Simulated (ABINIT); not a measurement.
ZrO2:

```
Zr O
1.0
     3.59610    0.00000    0.00000
     0.00000    3.59610    0.00000
     0.00000    0.00000    5.17700
Zr O
2 4
Cartesian
  1.7980 1.7980 2.5885
  0.0000 0.0000 0.0000
  1.7980 0.0000 4.1261
  1.7980 0.0000 1.5376
  0.0000 1.7980 3.6394
  0.0000 1.7980 1.0509
```

Base run:

* Program: ABINIT 10.8.3 (patched build)
* Functional: PBE
* Potentials or basis: JTH PAW PBE v2.0
* Cutoff: 626 eV
* k mesh: 9 × 9 × 6
* Occupations: fermi-dirac, width 0.05 eV
* Spin: no spin polarisation

Its results: band gap on the k mesh 4.01 eV, indirect (least direct gap 4.12 eV); pressure 4.6 GPa; largest force 0.052 eV/Å.

Task: After a change of settings the same cell gave: band gap on the k mesh 3.96 eV, indirect (least direct gap 4.07 eV); pressure -2.2 GPa; largest force 0.051 eV/Å. Which change was it?
A. k mesh from 9 × 9 × 6 to 4 × 4 × 3
B. functional from PBE to WC; k mesh from 9 × 9 × 6 to 7 × 7 × 5
C. k mesh from 9 × 9 × 6 to 6 × 6 × 4

Result: B.

Caveats: an odd mesh through Γ misses points on the zone boundary, where band edges often lie (some runs); the PAW data sets were made with another functional, which shifts forces and pressure a little (some runs).

Time and hardware: 6 timed runs behind this (inputs of 6 atoms) needed 27 s to 3.5 min of wall time each (median 50 s), on one thread of Arm Neoverse V2. For example: PBE single point (3 runs), 30 s to 2.1 min each; WC band structure, 3.5 min. The times give a sense of scale, and aren't a controlled comparison. The hosts were shared with other jobs, which can slow a run.
